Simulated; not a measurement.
A 6-atom cell of BaHI started from a crystallographic database with hydrogen sites as listed was relaxed with 4 functionals, cell and atoms free, the symmetry of the start kept (meshes: PBE 6×6×4, r2SCAN 6×6×4, PBEsol 6×6×4, LDA 6×6×4). Calculated for a static, non-magnetic cell.

The PBE result:
```cif
data_structure
_symmetry_space_group_name_H-M 'P4/nmm:1'
_symmetry_Int_Tables_number 129
_cell_length_a 4.7366
_cell_length_b 4.7366
_cell_length_c 7.8995
_cell_angle_alpha 90.000
_cell_angle_beta 90.000
_cell_angle_gamma 90.000
_cell_volume 177.23
loop_
_atom_site_label
_atom_site_type_symbol
_atom_site_symmetry_multiplicity
_atom_site_Wyckoff_symbol
_atom_site_fract_x
_atom_site_fract_y
_atom_site_fract_z
_atom_site_occupancy
Ba1 Ba 2 c 0.00000 0.50000 0.17019 1
H1 H 2 a 0.00000 0.00000 0.00000 1
I1 I 2 c 0.00000 0.50000 0.66198 1
```

It is tetragonal, P4/nmm (No. 129); a = 4.737 Å, c = 7.899 Å in the conventional setting, 29.54 Å³ an atom. Ba is surrounded by 4 H at 2.72 Å and 6 I at 3.60–4.01 Å; H is surrounded by 4 Ba at 2.72 Å and 4 I at 3.57 Å; I is surrounded by 4 H at 3.57 Å and 6 Ba at 3.60–4.01 Å.

(1) Order the functionals by the relaxed volume, smallest first.
A. PBEsol
B. PBE
C. r2SCAN
D. LDA

(2) What lattice does LDA give?

(3) How does the cell change with PBEsol?

(4) Held at the r2SCAN cell, what mean stress do LDA and PBE find, and does its sign point to their own minimum?

Results:

(1) D (26.33 Å³/atom), A (27.40 Å³/atom), C (29.29 Å³/atom), B (29.54 Å³/atom).

(2) a = 4.621 Å, c = 7.398 Å; the volume differs by -10.9 % from PBE's. Ba has 4 H at 2.64 Å and 6 I at 3.49–3.80 Å; H has 4 Ba at 2.64 Å and 4 I at 3.41 Å; I has 4 H at 3.41 Å and 6 Ba at 3.49–3.80 Å.

(3) a = 4.668 Å, c = 7.544 Å; the volume differs by -7.2 % from PBE's. Ba is surrounded by 4 H at 2.67 Å and 6 I at 3.53–3.86 Å; H is surrounded by 4 Ba at 2.67 Å and 4 I at 3.46 Å; I is surrounded by 4 H at 3.46 Å and 6 Ba at 3.53–3.86 Å.

(4) Yes. LDA -2.80 GPa, and its relaxed volume is -10.1 % from r2SCAN's; PBE +0.12 GPa, and its relaxed volume is +0.8 % from r2SCAN's. Compression counts positive, so a positive stress asks for a larger cell.

Wall-clock times with 6 atoms in the input: LDA single point, 4.8 s; PBE band structure, 9.2 s; PBEsol relaxation, 22 s; LDA relaxation, 23 s; PBE relaxation, 28 s; r2SCAN relaxation, 41 s. They ran on 2 threads of AMD EPYC 7R13 (Zen 3). Launch command: `dft run input.yaml --threads 2 --pin off --max-ram 20275MiB --backend cpu --events-out ev --progress --plain --runs-dir out`. This isn't a like-for-like benchmark. The hosts were shared with other jobs. The program was a development build.
